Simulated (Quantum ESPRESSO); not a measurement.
# HfS2 (P-3m1) in Quantum ESPRESSO: further runs

One crystal, HfS2, is run at these levels: LDA, LDA+U; tasks: phonons, Wannier functions, Hubbard U by linear response.

Everything below comes from runs of Quantum ESPRESSO 7.5. Logs are shortened: lines on timing, memory, paths and dates and some standing lists are left out, and cuts for length are marked.

**Measured values to compare with.**

“Stress-Tuned Optical Transitions in Layered 1T-MX2 (M= Hf, Zr, Sn; X= S, Se) Crystals”, 2022, arxiv:2210.12074 quotes, for a bulk crystal of HfS2: band gap 1.96 eV (indirect).

How close the calculation comes is told below.

## (1) Starting point

Symmetry: P-3m1, No. 164, trigonal system. Conventional cell: a = 3.640 Å, b = 3.640 Å, c = 6.056 Å, α = 90.00°, β = 90.00°, γ = 120.00°. Hf (site symmetry -3m) is surrounded by 6 S at 2.54 Å. Around S (site symmetry 3m) lie 3 Hf at 2.54 Å.

The cell is a database's computed one.

## (2) Phonons, LDA

The input, pw.in:

```
&CONTROL
  calculation = 'scf'
  prefix = 'pwscf'
  outdir = './tmp'
  pseudo_dir = './pseudo'
  tprnfor = .true.
  tstress = .true.
  disk_io = 'low'
/
&SYSTEM
  ibrav = 0
  nat = 3
  ntyp = 2
  ecutwfc = 58
  nbnd = 19
  occupations = 'smearing'
  smearing = 'fd'
  degauss = 0.00367493
/
&ELECTRONS
  conv_thr = 6d-10
  electron_maxstep = 120
  mixing_beta = 0.5
/
ATOMIC_SPECIES
Hf   178.4900 Hf.upf
S     32.0600 S.upf
CELL_PARAMETERS angstrom
   3.6396641800    0.0000000000    0.0000000000
  -1.8198320900    3.1520416411    0.0000000000
   0.0000000000    0.0000000000    6.0555624700
ATOMIC_POSITIONS crystal
Hf     0.0000000000    0.0000000000    0.0000000000
S      0.3333333333    0.6666666667    0.2360479500
S      0.6666666667    0.3333333333    0.7639520500
K_POINTS automatic
6 6 4 0 0 1
```

The input, relax.in:

```
&CONTROL
  calculation = 'vc-relax'
  prefix = 'pwscf'
  outdir = './tmp'
  pseudo_dir = './pseudo'
  tprnfor = .true.
  tstress = .true.
  disk_io = 'low'
  nstep = 40
  forc_conv_thr = 0.0001
  etot_conv_thr = 1d-06
/
&SYSTEM
  ibrav = 0
  nat = 3
  ntyp = 2
  ecutwfc = 58
  nbnd = 19
  occupations = 'smearing'
  smearing = 'fd'
  degauss = 0.00367493
/
&ELECTRONS
  conv_thr = 6d-10
  electron_maxstep = 120
  mixing_beta = 0.5
/
&IONS
  ion_dynamics = 'bfgs'
/
&CELL
  cell_dynamics = 'bfgs'
  press = 0
  press_conv_thr = 0.2
/
ATOMIC_SPECIES
Hf   178.4900 Hf.upf
S     32.0600 S.upf
CELL_PARAMETERS angstrom
   3.6396641800    0.0000000000    0.0000000000
  -1.8198320900    3.1520416411    0.0000000000
   0.0000000000    0.0000000000    6.0555624700
ATOMIC_POSITIONS crystal
Hf     0.0000000000    0.0000000000    0.0000000000
S      0.3333333333    0.6666666667    0.2360479500
S      0.6666666667    0.3333333333    0.7639520500
K_POINTS automatic
6 6 4 0 0 1
```

The input, scf2.in:

```
&CONTROL
  calculation = 'scf'
  prefix = 'pwscf'
  outdir = './tmp'
  pseudo_dir = './pseudo'
  tprnfor = .true.
  tstress = .true.
  disk_io = 'low'
/
&SYSTEM
  ibrav = 0
  nat = 3
  ntyp = 2
  ecutwfc = 58
  nbnd = 19
  occupations = 'fixed'
/
&ELECTRONS
  conv_thr = 1d-13
  electron_maxstep = 120
  mixing_beta = 0.5
  startingpot = 'file'
  startingwfc = 'file'
/
ATOMIC_SPECIES
Hf   178.4900 Hf.upf
S     32.0600 S.upf
CELL_PARAMETERS angstrom
   3.5543884057    0.0000000000    0.0000000000
  -1.7771942029    3.0781906543    0.0000000000
   0.0000000000    0.0000000000    5.6692866392
ATOMIC_POSITIONS crystal
Hf     0.0000000000    0.0000000000    0.0000000000
S      0.3333333333    0.6666666667    0.2537207453
S      0.6666666667    0.3333333333    0.7462792547
K_POINTS automatic
6 6 4 0 0 1
```

The input, ph.in:

```
phonons of HfS2
&INPUTPH
  prefix = 'pwscf'
  outdir = './tmp'
  tr2_ph = 1d-16
  fildyn = 'dyn'
  niter_ph = 60
  alpha_mix(1) = 0.7
  epsil = .true.
/
0.0000000000 0.0000000000 0.0000000000
```

The input, dynmat.in:

```
&INPUT
  fildyn = 'dyn'
  asr = 'crystal'
  lperm = .true.
  filout = 'dynmat.disp'
  fileig = 'dynmat.eig'
/
```

The input, dynmat_lo.in:

```
&INPUT
  fildyn = 'dyn'
  asr = 'crystal'
  filout = 'dynmat_lo.disp'
  fileig = 'dynmat_lo.eig'
  q(1) = 0
  q(2) = 0
  q(3) = 1
/
```

Potentials or basis: PseudoDojo 0.4.1 SR LDA standard.

Command:

```bash
> OMP_NUM_THREADS=1 pw.x -in pw.in > pw.out
> OMP_NUM_THREADS=1 pw.x -in relax.in > relax.out
> OMP_NUM_THREADS=1 pw.x -in scf2.in > scf2.out
> OMP_NUM_THREADS=1 ph.x -in ph.in > ph.out
> OMP_NUM_THREADS=1 dynmat.x -in dynmat.in > dynmat.out
> OMP_NUM_THREADS=1 dynmat.x -in dynmat_lo.in > dynmat_lo.out
```

pw.out:

```text
This program is part of the open-source Quantum ESPRESSO suite
     for quantum simulation of materials; please cite
[... 9 lines left out ...]
     --------------------
     sticks:   dense  smooth     PW     G-vecs:    dense   smooth      PW
     Sum         757     757    223                27991    27991    4453

     Using Slab Decomposition

     bravais-lattice index     =            0
     lattice parameter (alat)  =       6.8780  a.u.
     unit-cell volume          =     468.8181 (a.u.)^3
     number of atoms/cell      =            3
     number of atomic types    =            2
     number of electrons       =        24.00
     number of Kohn-Sham states=           19
     kinetic-energy cutoff     =      58.0000  Ry
     charge density cutoff     =     232.0000  Ry
     scf convergence threshold =      6.0E-10
     mixing beta               =       0.5000
     number of iterations used =            8  plain     mixing
     Exchange-correlation= SLA  PW   NOGX NOGC
                           (   1   4   0   0   0   0   0)

     celldm(1)=   6.877968  celldm(2)=   0.000000  celldm(3)=   0.000000
     celldm(4)=   0.000000  celldm(5)=   0.000000  celldm(6)=   0.000000

     crystal axes: (cart. coord. in units of alat)
               a(1) = (   1.000000   0.000000   0.000000 )
               a(2) = (  -0.500000   0.866025   0.000000 )
               a(3) = (   0.000000   0.000000   1.663770 )

     reciprocal axes: (cart. coord. in units 2 pi/alat)
               b(1) = (  1.000000  0.577350 -0.000000 )
               b(2) = (  0.000000  1.154701  0.000000 )
               b(3) = (  0.000000 -0.000000  0.601045 )

     PseudoPot. # 1 for Hf read from file:
     Hf.upf
     Pseudo is Norm-conserving + core correction, Zval = 12.0
     Generated using ONCVPSP code by D. R. Hamann
     Using radial grid of 1618 points,  8 beta functions with:
                l(1) =   0
                l(2) =   0
                l(3) =   1
                l(4) =   1
                l(5) =   2
                l(6) =   2
                l(7) =   3
                l(8) =   3

     PseudoPot. # 2 for S  read from file:
     S.upf
     Pseudo is Norm-conserving + core correction, Zval =  6.0
     Generated using ONCVPSP code by D. R. Hamann
     Using radial grid of 1132 points,  6 beta functions with:
                l(1) =   0
                l(2) =   0
                l(3) =   1
                l(4) =   1
                l(5) =   2
                l(6) =   2

     atomic species   valence    mass     pseudopotential
     Hf               12.00   178.49000     Hf( 1.00)
     S                 6.00    32.06000     S ( 1.00)

     12 Sym. Ops., with inversion, found

   Cartesian axes

     site n.     atom                  positions (alat units)
         1        Hf     tau(   1) = (   0.0000000   0.0000000   0.0000000  )
         2        S      tau(   2) = (  -0.0000000   0.5773503   0.3927294  )
         3        S      tau(   3) = (   0.5000000   0.2886751   1.2710402  )

     number of k points=    20  Fermi-Dirac smearing, width (Ry)=  0.0037
                       cart. coord. in units 2pi/alat
        k(    1) = (   0.0000000   0.0000000   0.0751306), wk =   0.0277778
        k(    2) = (   0.0000000   0.0000000   0.2253918), wk =   0.0277778
        k(    3) = (   0.0000000   0.1924501   0.0751306), wk =   0.0833333
        k(    4) = (   0.0000000   0.1924501   0.2253918), wk =   0.0833333
        k(    5) = (   0.0000000   0.3849002   0.0751306), wk =   0.0833333
        k(    6) = (   0.0000000   0.3849002   0.2253918), wk =   0.0833333
[... 12 lines left out ...]
        k(   19) = (  -0.1666667   0.4811252  -0.0751306), wk =   0.1666667
        k(   20) = (  -0.1666667   0.4811252  -0.2253918), wk =   0.1666667

     Dense  grid:    27991 G-vectors     FFT dimensions: (  36,  36,  60)

     Initial potential from superposition of free atoms

     starting charge      23.9985, renormalised to      24.0000
     Starting wfcs are   18 randomized atomic wfcs +    1 random wfcs

     Self-consistent Calculation

     iteration #  1     ecut=    58.00 Ry     beta= 0.50
     Davidson diagonalization with overlap
     ethr =  1.00E-02,  avg # of iterations =  5.1

     Threshold (ethr) on eigenvalues was too large:
     Diagonalizing with lowered threshold

     Davidson diagonalization with overlap
     ethr =  8.46E-04,  avg # of iterations =  1.1

     total energy              =    -157.42517354 Ry
     estimated scf accuracy    <       0.20154561 Ry

     iteration #  2     ecut=    58.00 Ry     beta= 0.50
     Davidson diagonalization with overlap
     ethr =  8.40E-04,  avg # of iterations =  2.0

     total energy              =    -157.45747060 Ry
     estimated scf accuracy    <       0.06876934 Ry

     iteration #  3     ecut=    58.00 Ry     beta= 0.50
     Davidson diagonalization with overlap
     ethr =  2.87E-04,  avg # of iterations =  2.4

     total energy              =    -157.47451833 Ry
     estimated scf accuracy    <       0.01358850 Ry

     iteration #  4     ecut=    58.00 Ry     beta= 0.50
     Davidson diagonalization with overlap
     ethr =  5.66E-05,  avg # of iterations =  2.5

     total energy              =    -157.47623770 Ry
     estimated scf accuracy    <       0.00070728 Ry

     iteration #  5     ecut=    58.00 Ry     beta= 0.50
     Davidson diagonalization with overlap
     ethr =  2.95E-06,  avg # of iterations =  7.0

     total energy              =    -157.47630182 Ry
     estimated scf accuracy    <       0.00008843 Ry

     iteration #  6     ecut=    58.00 Ry     beta= 0.50
     Davidson diagonalization with overlap
     ethr =  3.68E-07,  avg # of iterations =  2.3

     total energy              =    -157.47632410 Ry
     estimated scf accuracy    <       0.00000126 Ry

     iteration #  7     ecut=    58.00 Ry     beta= 0.50
     Davidson diagonalization with overlap
     ethr =  5.26E-09,  avg # of iterations =  4.0

     total energy              =    -157.47632462 Ry
     estimated scf accuracy    <       0.00000039 Ry

     iteration #  8     ecut=    58.00 Ry     beta= 0.50
     Davidson diagonalization with overlap
     ethr =  1.64E-09,  avg # of iterations =  2.0

     total energy              =    -157.47632473 Ry
     estimated scf accuracy    <       0.00000005 Ry

     iteration #  9     ecut=    58.00 Ry     beta= 0.50
     Davidson diagonalization with overlap
     ethr =  2.11E-10,  avg # of iterations =  1.9

     total energy              =    -157.47632474 Ry
     estimated scf accuracy    <          5.2E-09 Ry

     iteration # 10     ecut=    58.00 Ry     beta= 0.50
     Davidson diagonalization with overlap
     ethr =  2.15E-11,  avg # of iterations =  2.0

     End of self-consistent calculation

          k = 0.0000 0.0000 0.0751 (  3489 PWs)   bands (ev):

   -55.5067 -24.1634 -24.0577 -24.0577  -6.4705  -4.8453   1.9706   3.7076
     3.7076   6.1796   6.4403   6.4403   8.3576   8.3576   9.0949  11.8841
    12.0339  12.0339  12.2758

          k = 0.0000 0.0000 0.2254 (  3544 PWs)   bands (ev):

   -55.5067 -24.1635 -24.0577 -24.0577  -6.3547  -5.0476   2.6082   3.7260
     3.7260   5.0701   6.3757   6.3757   8.3359   8.3359   9.2637  12.2631
    12.2631  12.4905  13.2112

          k = 0.0000 0.1925 0.0751 (  3509 PWs)   bands (ev):

   -55.5051 -24.1541 -24.1065 -24.0687  -6.1603  -4.8827   2.2900   3.4073
     3.8507   4.7976   5.8643   6.3779   8.2561   9.1296   9.6243  11.3818
    11.8657  13.0924  13.8653

          k = 0.0000 0.1925 0.2254 (  3517 PWs)   bands (ev):

   -55.5051 -24.1542 -24.1065 -24.0687  -6.0487  -5.0515   2.7305   3.2810
     3.8602   4.8443   5.7545   5.8296   8.2319   9.1340   9.9736  11.2849
    11.9625  13.6219  14.0379

          k = 0.0000 0.3849 0.0751 (  3501 PWs)   bands (ev):

   -55.5020 -24.2028 -24.1349 -24.0905  -5.5082  -4.8971   2.2930   3.2109
     3.6859   4.0126   5.3560   5.7553   7.8000   9.9890  10.3511  12.0132
    12.3215  13.4239  13.8175

          k = 0.0000 0.3849 0.2254 (  3483 PWs)   bands (ev):

   -55.5020 -24.2028 -24.1350 -24.0905  -5.4565  -4.9542   2.2018   2.9687
     3.9704   4.1592   5.4195   5.8355   7.7023  10.0317  10.3866  11.8187
    12.1449  13.0208  13.3657

          k = 0.0000-0.5774 0.0751 (  3500 PWs)   bands (ev):

   -55.5004 -24.2499 -24.1255 -24.1014  -5.2428  -4.7812   1.6193   3.5015
     4.0011   4.0914   4.8489   5.2745   7.6661  10.3854  10.3890  12.4333
    12.8039  13.1801  14.0995

          k = 0.0000-0.5774 0.2254 (  3492 PWs)   bands (ev):

   -55.5004 -24.2499 -24.1256 -24.1014  -5.2840  -4.7245   1.5548   3.1821
     3.9241   4.1637   5.4027   5.4614   7.5607  10.3780  10.4175  12.1118
    12.4877  12.9356  13.8045

          k = 0.1667 0.2887 0.0751 (  3488 PWs)   bands (ev):

   -55.5027 -24.1694 -24.1402 -24.0943  -5.6433  -4.9450   2.8001   3.1651
     3.5339   4.1606   4.8551   5.9652   8.6326   9.1571  10.3710  11.3787
    12.3908  14.4790  14.7777

          k = 0.1667 0.2887 0.2254 (  3498 PWs)   bands (ev):

   -55.5027 -24.1694 -24.1403 -24.0943  -5.5443  -5.0631   2.7297   2.9877
     3.8551   4.3739   4.8154   5.8067   8.7530   8.9420  10.4781  11.5151
    11.8128  14.2925  15.0432

          k = 0.1667 0.4811 0.0751 (  3488 PWs)   bands (ev):

   -55.5004 -24.2250 -24.1284 -24.1242  -5.1651  -4.8687   2.0892   3.1082
     3.9062   4.1212   4.4436   5.2345   8.4993   9.9470  10.3510  11.7667
    12.8249  14.1037  14.4919

          k = 0.1667 0.4811 0.2254 (  3496 PWs)   bands (ev):

   -55.5004 -24.2250 -24.1284 -24.1242  -5.1777  -4.8510   2.0385   2.9126
     3.8724   4.3700   4.5221   5.3988   8.3745   9.8416  10.3845  11.8437
    12.8471  13.5630  14.0445

          k = 0.3333 0.5774 0.0751 (  3492 PWs)   bands (ev):

   -55.4996 -24.1907 -24.1907 -24.1212  -4.9178  -4.9178   2.5250   2.9665
     2.9665   4.4765   4.4765   4.7926   8.9672  10.0517  10.0517  12.1438
    12.1438  13.7301  16.1339

          k = 0.3333 0.5774 0.2254 (  3480 PWs)   bands (ev):

   -55.4996 -24.1907 -24.1907 -24.1212  -4.9186  -4.9186   2.6854   2.8618
     2.8618   4.4923   4.6738   4.6738   9.0879   9.8347   9.8347  12.5186
    12.5186  14.3043  15.2429

          k = 0.0000 0.1925-0.0751 (  3509 PWs)   bands (ev):

   -55.5051 -24.1541 -24.1065 -24.0687  -6.1551  -4.8924   2.3429   3.3508
     3.8831   4.8886   5.7803   6.2656   8.2702   9.1378   9.5148  11.4348
    12.1077  13.0534  13.9224

          k = 0.0000 0.1925-0.2254 (  3517 PWs)   bands (ev):

   -55.5051 -24.1542 -24.1065 -24.0687  -6.0418  -5.0627   2.8323   3.1981
     3.8934   4.8944   5.6856   5.7460   8.2242   9.1416   9.8408  11.2840
    12.2148  13.8794  14.0315

          k = 0.0000 0.3849-0.0751 (  3501 PWs)   bands (ev):

   -55.5020 -24.2028 -24.1349 -24.0905  -5.4543  -4.9686   2.4612   3.2433
     3.7071   4.0627   5.2647   5.3375   7.8542  10.0079  10.1867  12.5337
    12.5833  13.3132  14.5101

          k = 0.0000 0.3849-0.2254 (  3483 PWs)   bands (ev):

   -55.5020 -24.2028 -24.1350 -24.0905  -5.3841  -5.0441   2.3494   2.9934
     4.0157   4.2461   5.3324   5.3603   7.7689  10.0490  10.1968  12.3419
    12.3468  12.9961  13.9713

          k =-0.1667 0.4811-0.0751 (  3488 PWs)   bands (ev):

   -55.5004 -24.2250 -24.1284 -24.1242  -5.1138  -4.9270   2.1270   3.1937
     3.8823   4.1327   4.4330   5.0468   8.6096   9.8194  10.3499  11.8614
    13.1089  13.6935  14.6988

          k =-0.1667 0.4811-0.2254 (  3496 PWs)   bands (ev):

   -55.5004 -24.2250 -24.1284 -24.1242  -5.1336  -4.9020   2.0742   2.9716
     3.9072   4.2756   4.5838   5.2090   8.4799   9.7364  10.3778  11.8876
    13.1832  13.5777  14.0235

     the Fermi energy is     6.9997 ev

!    total energy              =    -157.47632474 Ry
     estimated scf accuracy    <          6.3E-11 Ry
     smearing contrib. (-TS)   =      -0.00000013 Ry
     internal energy E=F+TS    =    -157.47632461 Ry

     The total energy is F=E-TS. E is the sum of the following terms:
     one-electron contribution =     -60.51672920 Ry
     hartree contribution      =      37.07717179 Ry
     xc contribution           =     -40.92002670 Ry
     ewald contribution        =     -93.11674049 Ry

     convergence has been achieved in  10 iterations

     Forces acting on atoms (cartesian axes, Ry/au):

     atom    1 type  1   force =     0.00000000    0.00000000    0.00000000
     atom    2 type  2   force =    -0.00000000   -0.00000000   -0.01208440
     atom    3 type  2   force =     0.00000000   -0.00000000    0.01208440

     Total force =     0.017090     Total SCF correction =     0.000021

     Computing stress (Cartesian axis) and pressure

          total   stress  (Ry/bohr**3)                   (kbar)     P=      -45.37
  -0.00034601   0.00000000   0.00000000          -50.90        0.00        0.00
   0.00000000  -0.00034601   0.00000000            0.00      -50.90        0.00
   0.00000000   0.00000000  -0.00023331            0.00        0.00      -34.32

=------------------------------------------------------------------------------=
   JOB DONE.
=------------------------------------------------------------------------------=
```

Wall time 9.6 min (1 thread of AMD EPYC 7R13 (Zen 3), shared host); peak memory 0.09 GiB.

What came out:

```
Free energy                                             : -2142.6500 eV
Relaxed volume                                          : 20.68 Å³/atom
Relaxed cell                                            : a = 3.554 Å, b = 3.554 Å, c = 5.669 Å, α = 90.00°, β = 90.00°, γ = 120.00°
Space group after relaxing (to 0.05 Å)                  : P-3m1 (No. 164)
Pressure after relaxing                                 : 0.0 GPa
Electronic dielectric tensor (diagonal)                 : 14.88, 14.88, 6.62
Born charges (mean of the diagonal)                     : Hf +5.87; S -3.10 e
Highest phonon frequency at Γ, LO-TO splitting left out : 334 cm⁻¹
Static dielectric tensor (diagonal)                     : 64.35, 64.35, 7.44
```

The path:
```
step  energy change (eV)  largest force (eV/Å)  pressure (GPa)  volume (Å³)
   1              0.0000                0.3107           -4.54        69.47
   2             -0.0360                0.0338           -2.03        67.88
   3             -0.0460                0.2550           -0.12        66.59
   4             -0.0490                0.2445            0.09        66.25
   5             -0.0524                0.1965            0.10        65.93
   6             -0.0559                0.1192            0.02        65.50
   7             -0.0587                0.0147           -0.12        64.86
   8             -0.0606                0.0259           -0.19        64.46
   9             -0.0637                0.0601           -0.23        63.90
  10             -0.0679                0.0857           -0.22        63.16
  11             -0.0727                0.0983           -0.13        62.18
  12             -0.0749                0.0758           -0.05        61.60
  13             -0.0755                0.0403           -0.10        61.89
  14             -0.0757                0.0035           -0.03        62.03
  15             -0.0757                0.0004            0.00        62.03
```

Final structure:
```xyz
3
Lattice="3.5544 0.0000 0.0000 -1.7772 3.0782 0.0000 0.0000 0.0000 5.6693" Properties=species:S:1:pos:R:3 pbc="T T T"
Hf    0.0000    0.0000    0.0000
S     0.0000    2.0521    1.4384
S     1.7772    1.0261    4.2309
```

Phonon frequencies in cm⁻¹ (negative: imaginary):
```
              q point                    frequencies
(0.000, 0.000, 0.000)  2 2 2 146 146 265 265 308 334
```

Electronic dielectric tensor:
```
14.88  0.00  0.00
 0.00 14.88  0.00
 0.00  0.00  6.62
```

Born effective charge tensors (e):
atom 1, Hf
```
7.72 0.00 0.00
0.00 7.72 0.00
0.00 0.00 2.15
```
atom 2, S
```
-4.12  0.00  0.00
 0.00 -4.12  0.00
 0.00  0.00 -1.07
```
atom 3, S
```
-4.12  0.00  0.00
 0.00 -4.12  0.00
 0.00  0.00 -1.07
```

Optical modes at Γ, degenerate ones joined, polar ones without the macroscopic field:
```csv
cm⁻¹,components,symmetry,active in,"IR intensity, summed ((D/Å)²/amu)"
146,2,Eu,IR,60.96
265,2,Eg,Raman,0.00
308,1,A2u,IR,2.26
334,1,A1g,Raman,0.00
```

Zone-centre frequencies without and with the macroscopic field along z (cm⁻¹):
```
                optical modes in rising order
       without        146 146 265 265 308 334
with the field        146 146 265 265 327 334
```

Static dielectric tensor, electrons and zone-centre modes:
```
64.35  0.00  0.00
 0.00 64.35  0.00
 0.00  0.00  7.44
```

Caveat: the mesh is thin for the dielectric tensor, Born charges and intensities, which usually come out too large; the layers were relaxed without a dispersion term, so their spacing and the soft interlayer modes are unreliable; the Born charges break their sum rule by 0.34 e, a sign of too thin a mesh.

[end of part 1 of 4]
